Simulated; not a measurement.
# How far is PAW off for MnRh?

```yaml
crystal:
  lattice:
    - [2.80645, 0.00000, 0.00000]
    - [0.00000, 2.80645, 0.00000]
    - [0.00000, 0.00000, 3.59525]
  atoms:
    - { symbol: Mn, position: [0.00000, 0.00000, 0.00000] }
    - { symbol: Rh, position: [0.50000, 0.50000, 0.50000] }
```

Atom numbers follow the list: Mn1, Rh2.

The cell comes from COD entry 1538826, which wasn't checked; take it as a given geometry. The listed cell was then made from it by scaling, straining or moving an atom.

The magnetic state is the one reached from the start moments; no search over orders was made, so it needn't be the ground state.

Methods: DFT, PBE, PAW with the program's default frozen-core files, scalar-relativistic; DFT, PBE, all-electron LAPW, scalar-relativistic.

For PAW: a Γ-centred 13×13×10 k mesh, Fermi–Dirac smearing of 0.03 eV, cutoff 420 eV, spin-polarised from start moments Mn1 4 μB. LAPW targets a basis error of 0.5 meV/atom. The runs share mesh, smearing and spin set-up. Plane-wave (PAW) pressures include the program's estimate of the Pulay term.

Stress and pressure are positive in compression.

The change that made this cell: volume scaled by 1.03.

PAW results:

```csv
quantity,PAW
pressure (GPa),-3.90
stress xx (GPa),-1.11
stress zz (GPa),-9.50
moment of the cell (μB),3.522
```

(1) What does all-electron LAPW give for the same quantities?

Answers

(1) 
```json
{"quantity": "pressure (GPa)", "LAPW": "-3.94"}
{"quantity": "stress xx (GPa)", "LAPW": "-1.15"}
{"quantity": "stress zz (GPa)", "LAPW": "-9.54"}
{"quantity": "moment of the cell (μB)", "LAPW": "3.519"}
```

Of two timed runs behind this (inputs of 2 atoms), the shorter took 18 s of wall time and the longer 96 s, on one thread of Intel Xeon Platinum 8559C (Emerald Rapids). Launch command: `dft run input.yaml --threads 1 --pin off --max-ram 3072MiB --backend cpu --events-out ev --progress --plain --runs-dir out`. The hosts were shared with other jobs. The program was a development build.
